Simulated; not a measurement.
# From a trial cell to the properties of rocksalt-structured LuSe

**What was measured.** A cell as deposited of cubic LuSe (space group Fm-3m), temperature not stated, from the Crystallography Open Database (1964), has a = 5.576 Å and 21.67 Å³/atom.

The computed numbers are results of HSE06, scalar-relativistic (no spin polarisation) in a plane-wave PAW code at 420 eV, Γ-centred 6×6×6 mesh, 0.05 eV Gaussian smearing; PAW files: the program's generated set soft_2.

The start was a prototype's sites filled with these elements; the Crystallography Open Database holds the compound in this structure.

The start, 1 % over the database's volume:

```xyz
2
Lattice="0.0000 2.7973 2.7973 2.7973 0.0000 2.7973 2.7973 2.7973 0.0000" Properties=species:S:1:pos:R:3 pbc="T T T"
Lu    2.7973    2.7973    2.7973
Se    0.0000    0.0000    0.0000
```

The runs in order:

| run | level | k-mesh | kind | V (Å³/atom) | P (GPa) | E − E(final) (meV/atom) | gap on the mesh (eV) |
| --- | --- | --- | --- | --- | --- | --- | --- |
| 1 | PBE | 6×6×6 | fixed cell | 21.89 | 2.1 | – | metal |
| 2 | PBE | 6×6×6 | fixed cell | 22.19 | 0.8 | – | metal |
| 3 | PBE | 6×6×6 | fixed cell | 22.41 | 0.0 | – | metal |
| 4 | HSE06 | 6×6×6 | fixed cell | 22.41 | -0.9 | 0.6 | metal |
| 5 | HSE06 | 6×6×6 | fixed cell | 22.27 | -0.4 | 0.1 | metal |
| 6 | HSE06 | 6×6×6 | fixed cell | 22.19 | 0.0 | 0.0 | metal |

The volume is at zero pressure for this level.

The final structure (symmetry read at 0.01 Å). The structure is cubic, space group Fm-3m (No. 225). The conventional cell has a = 5.620 Å, b = 5.620 Å, c = 5.620 Å, α = 90.00°, β = 90.00°, γ = 90.00°. Around Lu (site symmetry m-3m) lie 6 Se at 2.81 Å. Se (site symmetry m-3m) has 6 Lu at 2.81 Å as nearest neighbours. (Shells end 15 % past the nearest neighbour.)

- At the final geometry the gap, band path included, is zero (metallic).
- The equation of state gives B0 = 91 GPa and B0′ = 4.6.
- The runs in the table took roughly 6 core-minutes.

**Reading the result.**

The calculation's cell holds 41 valence electrons, an odd number. Without magnetic order each band takes two, so one stays part-filled and the crystal must be a metal. (Only strong correlation, outside this picture, could make a Mott insulator of it.) A formal count (Lu³⁺, Se²⁻) leaves 1 electron a formula unit beyond the anions' closed shells. It goes into the bands above the anion p states, which fits the metal found.

**Comparison.** The computed cell (5.620 Å, 22.19 Å³/atom) differs from the database's by +2.4 % in volume, about +0.8 % in length. The static lattice lacks zero-point motion and thermal expansion, roughly 0.6 to 1.5 % in volume at 300 K (room temperature assumed) by Grüneisen's rule, γ·3k_BT/(B0·V0) with γ of 1 to 2.5, so this level's own overestimate is larger than the figure, nearer 3.0 to 3.9 %.

These numbers lack spin–orbit coupling. Spin polarisation wasn't tried. Pressures of hybrids are less tightly converged. For a metal under a hybrid functional this mesh is coarse.
